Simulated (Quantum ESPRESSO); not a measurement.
# Ta3W2 in Quantum ESPRESSO: notebook

The runs below take Ta3W2 through work function, with BEEF-vdW, LDA+rVV10.

All numbers are computed with Quantum ESPRESSO 7.5; they aren't measurements. Logs are shortened: lines on timing, memory, paths and dates and some standing lists are left out, and cuts for length are marked.

## 1. The slab as given

The cell holds a slab with vacuum, 5 atoms: a = 2.816 Å, b = 2.816 Å, c = 24.043 Å, α = 90.00°, β = 90.00°, γ = 110.04°.

## 2. Work function, BEEF-vdW

pw.in

```
&CONTROL
  calculation = 'scf'
  prefix = 'pwscf'
  outdir = './tmp'
  pseudo_dir = './pseudo'
  tprnfor = .true.
  disk_io = 'low'
/
&SYSTEM
  ibrav = 0
  celldm(1) = 8
  nat = 5
  ntyp = 2
  ecutwfc = 50
  ecutrho = 250
  nbnd = 45
  input_dft = 'beef-vdw'
  occupations = 'smearing'
  smearing = 'mp'
  degauss = 0.00734986
/
&ELECTRONS
  conv_thr = 5d-09
  electron_maxstep = 150
  mixing_beta = 0.3
  mixing_mode = 'local-TF'
  tqr = .true.
/
ATOMIC_SPECIES
Ta   180.9479 ta_pbe_v1.uspp.F.UPF
W    183.8400 w_pbe_v1.2.uspp.F.UPF
CELL_PARAMETERS alat
  0.6650964523937   0.0000000000000   0.0000000000000
 -0.2279373838220   0.6248182456067   0.0000000000000
  0.0000000000000   0.0000000000000   5.6792876574779
ATOMIC_POSITIONS crystal
Ta     0.0000000000    0.0000000000    0.3119437417
W      0.5000000000    0.5000000000    0.4059718708
Ta     0.0000000000    0.0000000000    0.5000000000
W      0.5000000000    0.5000000000    0.5940281292
Ta     0.0000000000    0.0000000000    0.6880562583
K_POINTS automatic
10 10 1 0 0 0
```

pp_density.in

```
&INPUTPP
  prefix = 'pwscf'
  outdir = './tmp'
  filplot = 'density.dat'
  plot_num = 0
/
&PLOT
  nfile = 1
  filepp(1) = 'density.dat'
  iflag = 3
  output_format = 6
  fileout = 'density.cube'
/
```

pp_potential.in

```
&INPUTPP
  prefix = 'pwscf'
  outdir = './tmp'
  filplot = 'potential.dat'
  plot_num = 11
/
&PLOT
  nfile = 1
  filepp(1) = 'potential.dat'
  iflag = 3
  output_format = 6
  fileout = 'potential.cube'
/
```

Potentials or basis: GBRV 1.5 PBE.

Command:

```bash
$ OMP_NUM_THREADS=1 mpirun -n 2 pw.x -nk 2 -in pw.in > pw.out
$ OMP_NUM_THREADS=1 mpirun -n 1 pp.x -in pp_density.in > pp_density.out
$ OMP_NUM_THREADS=1 mpirun -n 1 pp.x -in pp_potential.in > pp_potential.out
```

pw.out:

```text
This program is part of the open-source Quantum ESPRESSO suite
     for quantum simulation of materials; please cite
         "P. Giannozzi et al., J. Phys.:Condens. Matter 21 395502 (2009);
         "P. Giannozzi et al., J. Phys.:Condens. Matter 29 465901 (2017);
         "P. Giannozzi et al., J. Chem. Phys. 152 154105 (2020);
     in publications or presentations arising from this work. More details at

     **************************************************************************
     Initializing libbeef V0.1.2 with the BEEF-vdW functional.
     Citation: Wellendorff et al., PRB 85, 235149 (2012).
     **************************************************************************

     IMPORTANT: XC functional enforced from input :
     Exchange-correlation= BEEF-VDW
                           (   1   4  43  14   2   0   0)
     Any further DFT definition will be discarded
     Please, verify this is what you really want

     Message from routine setup:
     using ibrav=0 with symmetry is DISCOURAGED, use correct ibrav instead

     K-points division:     npool     =       2
     Subspace diagonalization in iterative solution of the eigenvalue problem:
     a serial algorithm will be used

     G-vector sticks info
     --------------------
     sticks:   dense  smooth     PW     G-vecs:    dense   smooth      PW
     Sum         531     415    137                80767    57575   10789

     Using Slab Decomposition

     bravais-lattice index     =            0
     lattice parameter (alat)  =       8.0000  a.u.
     unit-cell volume          =    1208.3762 (a.u.)^3
     number of atoms/cell      =            5
     number of atomic types    =            2
     number of electrons       =        67.00
     number of Kohn-Sham states=           45
     kinetic-energy cutoff     =      50.0000  Ry
     charge density cutoff     =     250.0000  Ry
     scf convergence threshold =      5.0E-09
     mixing beta               =       0.3000
     number of iterations used =            8  local-TF  mixing
     Exchange-correlation= BEEF-VDW
                           (   1   4  43  14   2   0   0)

     celldm(1)=   8.000000  celldm(2)=   0.000000  celldm(3)=   0.000000
     celldm(4)=   0.000000  celldm(5)=   0.000000  celldm(6)=   0.000000

     crystal axes: (cart. coord. in units of alat)
               a(1) = (   0.665096   0.000000   0.000000 )
               a(2) = (  -0.227937   0.624818   0.000000 )
               a(3) = (   0.000000   0.000000   5.679288 )

     reciprocal axes: (cart. coord. in units 2 pi/alat)
               b(1) = (  1.503541  0.548501 -0.000000 )
               b(2) = (  0.000000  1.600465  0.000000 )
               b(3) = (  0.000000 -0.000000  0.176078 )

     PseudoPot. # 1 for Ta read from file:
     ta_pbe_v1.uspp.F.UPF
     Pseudo is Ultrasoft + core correction, Zval = 13.0
     Generated by new atomic code, or converted to UPF format
     Using radial grid of  921 points,  7 beta functions with:
                l(1) =   0
                l(2) =   0
                l(3) =   1
                l(4) =   1
                l(5) =   2
                l(6) =   2
                l(7) =   3
     Q(r) pseudized with  6 coefficients,  rinner =    1.300   1.300   1.300
                                                       1.300   1.300   1.300
                                                       1.300

     PseudoPot. # 2 for W  read from file:
     w_pbe_v1.2.uspp.F.UPF
     Pseudo is Ultrasoft + core correction, Zval = 14.0
     Generated by new atomic code, or converted to UPF format
     Using radial grid of  923 points,  8 beta functions with:
                l(1) =   0
                l(2) =   0
                l(3) =   0
                l(4) =   1
                l(5) =   1
                l(6) =   2
                l(7) =   2
                l(8) =   3
     Q(r) pseudized with  6 coefficients,  rinner =    1.350   1.350   1.350
                                                       1.350   1.350   1.350
                                                       1.350

     atomic species   valence    mass     pseudopotential
     Ta               13.00   180.94790     Ta( 1.00)
     W                14.00   183.84000     W ( 1.00)

      4 Sym. Ops., with inversion, found

   Cartesian axes

     site n.     atom                  positions (alat units)
         1        Ta     tau(   1) = (   0.0000000   0.0000000   1.7716182  )
         2        W      tau(   2) = (   0.2185795   0.3124091   2.3056310  )
         3        Ta     tau(   3) = (   0.0000000   0.0000000   2.8396438  )
         4        W      tau(   4) = (   0.2185795   0.3124091   3.3736566  )
         5        Ta     tau(   5) = (   0.0000000   0.0000000   3.9076694  )

     number of k points=    52  Methfessel-Paxton smearing, width (Ry)=  0.0073
                       cart. coord. in units 2pi/alat
        k(    1) = (   0.0000000   0.0000000   0.0000000), wk =   0.0200000
        k(    2) = (   0.0000000   0.1600465   0.0000000), wk =   0.0400000
        k(    3) = (   0.0000000   0.3200931   0.0000000), wk =   0.0400000
        k(    4) = (   0.0000000   0.4801396   0.0000000), wk =   0.0400000
        k(    5) = (   0.0000000   0.6401862   0.0000000), wk =   0.0400000
        k(    6) = (   0.0000000  -0.8002327   0.0000000), wk =   0.0200000
[... 44 lines left out ...]
        k(   51) = (  -0.7517707   0.3659358   0.0000000), wk =   0.0400000
        k(   52) = (  -0.7517707  -1.0744831   0.0000000), wk =   0.0200000

     Dense  grid:    80767 G-vectors     FFT dimensions: (  27,  27, 240)

     Smooth grid:    57575 G-vectors     FFT dimensions: (  24,  24, 216)
     Real space treatment of Q(r)

     Check: negative core charge=   -0.000002

     Initializing real-space augmentation for DENSE grid
     Message from routine real_space_q:
     integrated real space q too different from target q
     Largest difference:   0.000016 for atom type # 1

     Initial potential from superposition of free atoms

     starting charge      66.7960, renormalised to      67.0000

     negative rho (up, down):  4.026E-01 0.000E+00

     %%%%%%%%%%%%%%%%%%%%%%%%%%%%%%%%%%%%%%%%%%%%%%%%%%%%%%%%%%%%%%%%%%%%%%%%
     %                                                                      %
     % You are using vdW-DF, which was implemented by the Thonhauser group. %
     % Please cite the following two papers that made this development      %
     % possible and the two reviews that describe the various versions:     %
     %                                                                      %
     %   T. Thonhauser et al., PRL 115, 136402 (2015).                      %
     %   T. Thonhauser et al., PRB 76, 125112 (2007).                       %
     %   K. Berland et al., Rep. Prog. Phys. 78, 066501 (2015).             %
     %   D.C. Langreth et al., J. Phys.: Condens. Matter 21, 084203 (2009). %
     %                                                                      %
     % If you are calculating stress with vdW-DF, please also cite:         %
     %                                                                      %
     %   R. Sabatini et al., J. Phys.: Condens. Matter 24, 424209 (2012).   %
     %                                                                      %
     %%%%%%%%%%%%%%%%%%%%%%%%%%%%%%%%%%%%%%%%%%%%%%%%%%%%%%%%%%%%%%%%%%%%%%%%

     %%%%%%%%%%%%%%%%%%%%%%%%%%%%%%%%%%%%%%%%%%%%%%%%%%%%%%%%%%%%%%%%%%%%%%%%
     %                                                                      %
     %  vdW-DF NEWS:                                                        %
     %                                                                      %
     %  * vdW-DF3 is now available. DOI: 10.1021/acs.jctc.0c00471           %
     %    use with input_dft = 'vdW-DF3-opt1' or 'vdW-DF3-opt2'             %
     %                                                                      %
     %  * Unscreened and range-separated hybrid vdW-DF-cx functionals       %
     %    DOI: 10.1063/1.4986522 and 10.1088/1361-648X/ac2ad2               %
     %    use with input_dft = 'vdW-DF-cx0'    and 'vdW-DF-ahcx'            %
     %  * Unscreened and range-separated hybrid vdW-DF2-b86r functionals    %
     %    DOI: 10.1063/1.4986522 and DOI: 10.1103/PhysRevX.12.041003        %
     %    use with input_dft = 'vdW-DF2-br0' and 'vdW-DF2-ahbr'             %
     %                                                                      %
     %%%%%%%%%%%%%%%%%%%%%%%%%%%%%%%%%%%%%%%%%%%%%%%%%%%%%%%%%%%%%%%%%%%%%%%%

     Starting wfcs are   65 randomized atomic wfcs

     Self-consistent Calculation

     iteration #  1     ecut=    50.00 Ry     beta= 0.30
     Davidson diagonalization with overlap
     ethr =  1.00E-02,  avg # of iterations =  2.0

     negative rho (up, down):  4.095E-01 0.000E+00

     total energy              =    -750.75965470 Ry
     estimated scf accuracy    <       7.06341481 Ry

     iteration #  2     ecut=    50.00 Ry     beta= 0.30
     Davidson diagonalization with overlap
     ethr =  1.00E-02,  avg # of iterations =  1.0

     negative rho (up, down):  4.253E-01 0.000E+00

     total energy              =    -750.54084462 Ry
     estimated scf accuracy    <       3.29135927 Ry
[... 140 lines left out ...]
     iteration # 18     ecut=    50.00 Ry     beta= 0.30
     Davidson diagonalization with overlap
     ethr =  6.05E-11,  avg # of iterations =  3.8

     negative rho (up, down):  4.339E-01 0.000E+00

     total energy              =    -750.62158074 Ry
     estimated scf accuracy    <       0.00000003 Ry

     iteration # 19     ecut=    50.00 Ry     beta= 0.30
     Davidson diagonalization with overlap
     ethr =  4.83E-11,  avg # of iterations =  2.0

     negative rho (up, down):  4.339E-01 0.000E+00

     End of self-consistent calculation

          k = 0.0000 0.0000 0.0000 (  7113 PWs)   bands (ev):

   -66.9481 -66.9479 -60.9533 -60.9533 -60.4936 -31.1257 -31.0894 -30.7718
   -30.7682 -30.6047 -30.6046 -27.4487 -27.4443 -26.9263 -26.8728 -26.8727
   -26.6742 -26.6742 -26.4826 -26.2952  -1.0992  -0.2173   1.2125   1.8545
     2.0489   4.8071   5.0843   6.3080   6.3229   6.5061   6.5878   6.6738
     6.9643   7.1381   7.1383   7.2995   8.0109   8.1511   9.1101   9.4902
     9.8175   9.8906  10.2893  10.4122  10.4287

          k = 0.0000 0.1600 0.0000 (  7120 PWs)   bands (ev):

   -66.9437 -66.9435 -60.9468 -60.9468 -60.4870 -31.1131 -31.0819 -30.8130
   -30.8123 -30.6379 -30.6377 -27.4370 -27.4341 -26.9373 -26.9287 -26.9085
   -26.7177 -26.7177 -26.5398 -26.3386  -0.7683   0.0916   1.5238   2.1919
     2.3806   4.8570   5.1054   6.0849   6.2355   6.3300   6.4584   6.5892
     6.8095   6.9744   7.3010   7.3831   7.6742   8.4009   8.9885   9.4293
     9.6776   9.7548  10.3180  10.4527  10.7851
[... 435 lines left out ...]
   -66.8708 -66.8706 -60.8411 -60.8411 -60.3796 -31.4055 -31.4028 -31.1080
   -31.1053 -30.9542 -30.9400 -27.7313 -27.7312 -27.3658 -27.3123 -27.3122
   -27.2697 -27.2692 -26.9272 -26.7545   2.4724   2.9218   2.9927   3.1172
     3.5573   3.5692   4.1169   4.8876   4.9921   5.6295   6.3456   7.3385
     8.2510   8.4576   8.7277   9.2389   9.7550   9.8434  10.1528  11.0624
    11.2674  11.8254  12.1267  12.1645  12.6131

          k =-0.7518-1.0745 0.0000 (  7224 PWs)   bands (ev):

   -66.8675 -66.8674 -60.8365 -60.8365 -60.3749 -31.4417 -31.4386 -31.1099
   -31.1052 -30.9502 -30.9323 -27.7785 -27.7784 -27.4137 -27.3143 -27.3141
   -27.2629 -27.2617 -26.9296 -26.7467   2.2385   2.7457   2.7555   2.8631
     3.3341   3.4491   3.8076   4.9238   5.0163   5.9546   6.4248   8.1946
     8.4292   8.5997   8.8417   9.2375   9.7454   9.8725   9.9273  11.8266
    12.1962  12.4377  12.4887  12.6996  14.3071

     the Fermi energy is     6.9709 ev

!    total energy              =    -750.62158081 Ry
     estimated scf accuracy    <          2.7E-10 Ry
     smearing contrib. (-TS)   =       0.00002310 Ry
     internal energy E=F+TS    =    -750.62160391 Ry

     The total energy is F=E-TS. E is the sum of the following terms:
     one-electron contribution =   -4736.95148371 Ry
     hartree contribution      =    2373.82687779 Ry
     xc contribution           =    -216.18663965 Ry
     ewald contribution        =    1828.68964167 Ry

     convergence has been achieved in  19 iterations

     negative rho (up, down):  4.339E-01 0.000E+00

     Forces acting on atoms (cartesian axes, Ry/au):

     atom    1 type  1   force =     0.00000000    0.00000000    0.00747272
     atom    2 type  2   force =     0.00000000    0.00000000   -0.01494441
     atom    3 type  1   force =     0.00000000    0.00000000    0.00000000
     atom    4 type  2   force =     0.00000000    0.00000000    0.01494441
     atom    5 type  1   force =     0.00000000    0.00000000   -0.00747272

     Total force =     0.023630     Total SCF correction =     0.000050

=------------------------------------------------------------------------------=
   JOB DONE.
=------------------------------------------------------------------------------=
```

It took 7.9 min on 2 MPI ranks of Arm Neoverse V1, shared host; peak memory 0.94 GiB.

Results:

```yaml
Free_energy: -10212.7269 eV
Largest_force: 0.384 eV/Å
Band_gap_on_the_k_mesh: none (metal or under the smearing width)
Work_function_of_the_upper_face: 4.98 eV
Work_function_of_the_lower_face: 4.98 eV
```

Forces in eV/Å, atoms in the order of the input:
```
Ta   0.000  0.000  0.192
W    0.000  0.000 -0.384
Ta   0.000  0.000  0.000
W    0.000  0.000  0.384
Ta   0.000  0.000 -0.192
```

Caveat: the potentials were made for another functional, which shifts forces and pressure; real space augmentation costs some meV and hundredths of eV per Å. Spin-orbit coupling is left out, which matters for the levels of Ta, W.

## 3. Work function, LDA+rVV10

Changes to pw.in since step 2:

```diff
@@ -16,6 +16,6 @@
   nbnd = 45
-  input_dft = 'beef-vdw'
+  input_dft = 'sla+pw+nogx+nogc+vv10'
   occupations = 'smearing'
   smearing = 'mp'
-  degauss = 0.00734986
+  degauss = 0.00999582
 /
@@ -29,4 +29,4 @@
 ATOMIC_SPECIES
-Ta   180.9479 ta_pbe_v1.uspp.F.UPF
-W    183.8400 w_pbe_v1.2.uspp.F.UPF
+Ta   180.9479 ta_lda_v1.uspp.F.UPF
+W    183.8400 w_lda_v1.2.uspp.F.UPF
 CELL_PARAMETERS alat
```

pp_density.in is that of step 2.

pp_potential.in is that of step 2.

Potentials or basis: GBRV 1.5 LDA.

Command:

```bash
$ OMP_NUM_THREADS=1 mpirun -n 2 pw.x -nk 2 -in pw.in > pw.out
$ OMP_NUM_THREADS=1 mpirun -n 1 pp.x -in pp_density.in > pp_density.out
$ OMP_NUM_THREADS=1 mpirun -n 1 pp.x -in pp_potential.in > pp_potential.out
```

pw.out:

```text
This program is part of the open-source Quantum ESPRESSO suite
     for quantum simulation of materials; please cite
         "P. Giannozzi et al., J. Phys.:Condens. Matter 21 395502 (2009);
         "P. Giannozzi et al., J. Phys.:Condens. Matter 29 465901 (2017);
         "P. Giannozzi et al., J. Chem. Phys. 152 154105 (2020);
     in publications or presentations arising from this work. More details at

     IMPORTANT: XC functional enforced from input :
     Exchange-correlation= SLA+PW+NOGX+NOGC+VV10
                           (   1   4   0   0  26   0   0)
     Any further DFT definition will be discarded
     Please, verify this is what you really want

     Message from routine setup:
     using ibrav=0 with symmetry is DISCOURAGED, use correct ibrav instead

     K-points division:     npool     =       2
     Subspace diagonalization in iterative solution of the eigenvalue problem:
     a serial algorithm will be used

[... 339 lines left out ...]
     9.5753   9.6467  10.0614  10.2051  10.2285
[... 453 lines left out ...]
   -66.5709 -66.5708 -60.5133 -60.5133 -60.0227 -31.2731 -31.2697 -30.9293
   -30.9242 -30.7639 -30.7447 -27.6087 -27.6087 -27.2323 -27.1319 -27.1317
   -27.0594 -27.0580 -26.7321 -26.5416   2.0009   2.5118   2.5208   2.6337
     3.1016   3.2319   3.5883   4.7401   4.7978   5.7562   6.2764   8.0018
     8.2078   8.4421   8.6111   9.1519   9.5101   9.6713   9.7719  11.6591
    12.0622  12.3166  12.3701  12.5324  14.0957

     the Fermi energy is     6.7828 ev

!    total energy              =    -743.54112406 Ry
     estimated scf accuracy    <          1.4E-09 Ry
     smearing contrib. (-TS)   =       0.00027793 Ry
     internal energy E=F+TS    =    -743.54140199 Ry

     The total energy is F=E-TS. E is the sum of the following terms:
     one-electron contribution =   -4737.52925388 Ry
     hartree contribution      =    2372.68002961 Ry
     xc contribution           =    -207.38181938 Ry
     ewald contribution        =    1828.68964167 Ry

     convergence has been achieved in  18 iterations

     negative rho (up, down):  4.140E-01 0.000E+00

     Forces acting on atoms (cartesian axes, Ry/au):

     atom    1 type  1   force =     0.00000000    0.00000000    0.03971643
     atom    2 type  2   force =     0.00000000    0.00000000   -0.01488018
     atom    3 type  1   force =     0.00000000    0.00000000    0.00000000
     atom    4 type  2   force =     0.00000000    0.00000000    0.01488018
     atom    5 type  1   force =     0.00000000    0.00000000   -0.03971643

     Total force =     0.059980     Total SCF correction =     0.000165

=------------------------------------------------------------------------------=
   JOB DONE.
=------------------------------------------------------------------------------=
```

pp_density.out:

```text
This program is part of the open-source Quantum ESPRESSO suite
     for quantum simulation of materials; please cite
         "P. Giannozzi et al., J. Phys.:Condens. Matter 21 395502 (2009);
         "P. Giannozzi et al., J. Phys.:Condens. Matter 29 465901 (2017);
         "P. Giannozzi et al., J. Chem. Phys. 152 154105 (2020);
     in publications or presentations arising from this work. More details at

[... 35 lines left out ...]
     Writing data to file  density.dat
     Reading data from file  density.dat

     Writing data to be plotted to file density.cube
     Plot Type: 3D                     Output format: Gaussian cube

=------------------------------------------------------------------------------=
   JOB DONE.
=------------------------------------------------------------------------------=
```

Run time: 5.2 min. Hardware: 2 MPI ranks of Arm Neoverse V1, shared host; peak memory 0.94 GiB.

Results:

* Free energy: -10116.3924 eV
* Largest force: 1.021 eV/Å
* Band gap on the k mesh: none (metal or under the smearing width)
* Work function of the upper face: 5.23 eV
* Work function of the lower face: 5.23 eV

Forces on the atoms (eV/Å):
```
Ta   0.000  0.000  1.021
W    0.000  0.000 -0.383
Ta   0.000  0.000  0.000
W    0.000  0.000  0.383
Ta   0.000  0.000 -1.021
```

Caveat: real space augmentation costs some meV and hundredths of eV per Å; rVV10's parameter b was fitted to another functional.
